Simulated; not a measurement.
The system is CaGa2.

```xyz
3
Lattice="4.2389 0.0000 0.0000 -2.1194 3.6710 0.0000 0.0000 0.0000 4.4164" Properties=species:S:1:pos:R:3 pbc="T T T"
Ga    2.1194    1.2237    2.2082
Ga    0.0000    2.4473    2.2082
Ca    0.0000    0.0000    0.0000
```

The cell comes from a database or a generator and needn't be the stable form of this composition.

* Program: an electronic-structure code
* Task: single point
* Functional: PBE
* Potentials or basis: built-in PAW
* Cutoff: 420 eV (not typed: the program's choice for these potentials)
* k mesh: 7 × 7 × 6
* Occupations: fermi-dirac, width 0.05 eV
* Spin: no spin polarisation

On this cell: pressure 1.4 GPa; largest force under 0.003 eV/Å; band gap on the k mesh none (metal or under the smearing width).

The same run follows on a disturbed copy (atoms moved at random, drawn with an rms of 0.05 Å):

```
Ga Ca
1.0
     4.23886    0.00000    0.00000
    -2.11943    3.67096    0.00000
     0.00000    0.00000    4.41641
Ga Ca
2 1
Direct
  0.66973 0.32777 0.49388
  0.33084 0.67016 0.49730
  0.00730 0.00518 0.99867
```

What changes?

The energy (extrapolated to zero smearing) moves by +3.9 meV/atom; pressure 1.4 GPa; largest force 0.384 eV/Å; band gap on the k mesh none (metal or under the smearing width).

Forces in eV/Å, atoms in the order of the input:
```
Ga  -0.275  0.268  0.022
Ga   0.310 -0.221  0.017
Ca  -0.036 -0.047 -0.039
```

Stress tensor (GPa, compression positive):
```
1.34 0.66 0.01
0.66 2.41 0.00
0.01 0.00 0.55
```

Run times: of two timed runs behind this (PBE single point; inputs of 3 atoms), the shorter took 1.3 s of wall time and the longer 9.2 s, on 2 threads of Arm Neoverse V2. Launch command: `dft run input.yaml --threads 2 --pin off --max-ram 5120MiB --backend cpu --events-out ev --progress --plain --runs-dir out`. The hosts were shared, and the program was a development build.
